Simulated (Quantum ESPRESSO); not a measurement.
# TlBr: phonons with LDA

The system is TlBr.

```xyz
2
Lattice="3.9800 0.0000 0.0000 0.0000 3.9800 0.0000 0.0000 0.0000 3.9800" Properties=species:S:1:pos:R:3 pbc="T T T"
Tl    0.0000    0.0000    0.0000
Br    1.9900    1.9900    1.9900
```

```
Program                     : Quantum ESPRESSO 7.5
Task                        : phonons
Functional                  : LDA
Potentials or basis         : JTH 2.0 LDA
Cutoff                      : 490 eV
Density cutoff              : 2939 eV
k mesh                      : 4 × 4 × 4, shifted
Occupations                 : fermi-dirac, width 0.05 eV
Spin                        : no spin polarisation
Form of the LDA correlation : PW92
Mixing beta                 : 0.5
Most SCF iterations         : 120
SCF threshold               : 4e-10 Ry
```

| Quantity | Value |
| --- | --- |
| Electronic dielectric tensor (diagonal) | 7.05 |
| Born charges (mean of the diagonal) | Tl +2.14; Br -2.20 e |
| Highest phonon frequency at Γ, LO-TO splitting left out | 51 cm⁻¹ |
| Static dielectric tensor (diagonal) | 34.43 |

Levels at points of the mesh, in eV from the valence-band top:
```csv
k point,band 7,band 8,band 9,band 10,band 11,band 12,band 13,band 14
"(0.12, 0.12, 0.12)",-5.04,-1.63,-1.63,-0.29,5.77,6.38,6.38,8.84
```

Phonon frequencies in cm⁻¹ (negative: imaginary):
| q point | frequencies |
| --- | --- |
| (0.000, 0.000, 0.000) | 0 0 0 51 51 51 |

Electronic dielectric tensor:
```
7.05 0.00 0.00
0.00 7.05 0.00
0.00 0.00 7.05
```

Born effective charge tensors (e):
atom 1, Tl
```
2.14 0.00 0.00
0.00 2.14 0.00
0.00 0.00 2.14
```
atom 2, Br
```
-2.20  0.00  0.00
 0.00 -2.20  0.00
 0.00  0.00 -2.20
```

Optical modes at Γ, degenerate ones joined, polar ones without the macroscopic field:
```
cm⁻¹  components  symmetry  active in  IR intensity, summed ((D/Å)²/amu)
  51           3       T1u         IR                               5.68
```

Zone-centre frequencies without and with the macroscopic field along z (cm⁻¹):
```tsv
	optical modes in rising order
without	51 51 51
with the field	51 51 114
```

Static dielectric tensor, electrons and zone-centre modes:
```
34.43  0.00  0.00
 0.00 34.43  0.00
 0.00  0.00 34.43
```

It took 85 s on 1 thread of Arm Neoverse V2, on a shared host, peak memory 0.12 GiB.

Caveat: the Born charges break their sum rule by 0.07 e, a sign of too thin a mesh. The run has no spin-orbit coupling, so splittings on Tl are missing.
